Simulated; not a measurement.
Ta2H: single point with PBE

The system is Ta2H.

```xyz
3
Lattice="1.7205 -2.3715 0.0000 1.7205 2.3715 0.0000 0.0000 0.0000 4.7586" Properties=species:S:1:pos:R:3 pbc="T T T"
Ta    0.8602   -1.1857    3.4996
Ta    0.8602    1.1857    1.2590
H     0.0000    0.0000    0.0000
```

The cell comes from a database or a generator and needn't be the stable form of this composition.

```yaml
Program: an electronic-structure code
Task: single point
Functional: PBE
Potentials_or_basis: built-in PAW
Cutoff: "420 eV (not typed: the program's choice for these potentials)"
k_mesh: 10 × 10 × 6
Occupations: fermi-dirac, width 0.05 eV
Spin: no spin polarisation
```

The pressure is 2.2 GPa, the largest force is 0.018 eV/Å and the band gap on the k mesh is none (metal or under the smearing width).

Forces in eV/Å, atoms in the order of the input:
```
Ta   0.000  0.000  0.018
Ta   0.000  0.000 -0.018
H    0.000  0.000  0.000
```

Stress tensor (GPa, compression positive):
```
1.20 0.00 0.00
0.00 2.64 0.00
0.00 0.00 2.81
```

Levels at points of the mesh, in eV from the Fermi level:
| k point | band 11 | band 12 | band 13 | band 14 | band 15 | band 16 |
| --- | --- | --- | --- | --- | --- | --- |
| (0.00, 0.00, 0.00) | -3.13 | -0.64 | 0.20 | 0.26 | 0.83 | 2.99 |
| (0.00, 0.00, -0.50) | -2.19 | -1.21 | -0.78 | 0.38 | 2.26 | 2.89 |
| (0.00, -0.50, 0.00) | -2.64 | -1.74 | -0.83 | -0.80 | 2.77 | 2.94 |
| (0.00, -0.50, -0.50) | -1.74 | -1.62 | -0.54 | 0.86 | 2.97 | 3.06 |
| (-0.50, -0.50, 0.00) | -3.81 | -2.35 | -0.15 | 3.46 | 3.86 | 5.74 |
| (-0.50, -0.50, -0.50) | -2.97 | -2.05 | 0.22 | 0.26 | 0.77 | 1.55 |

It took 3 s on 2 threads of Intel(R) Xeon(R) Processor @ 2.70GHz (shared host), peak memory 0.4 GiB.

The run has no spin-orbit coupling, so splittings on Ta are missing.
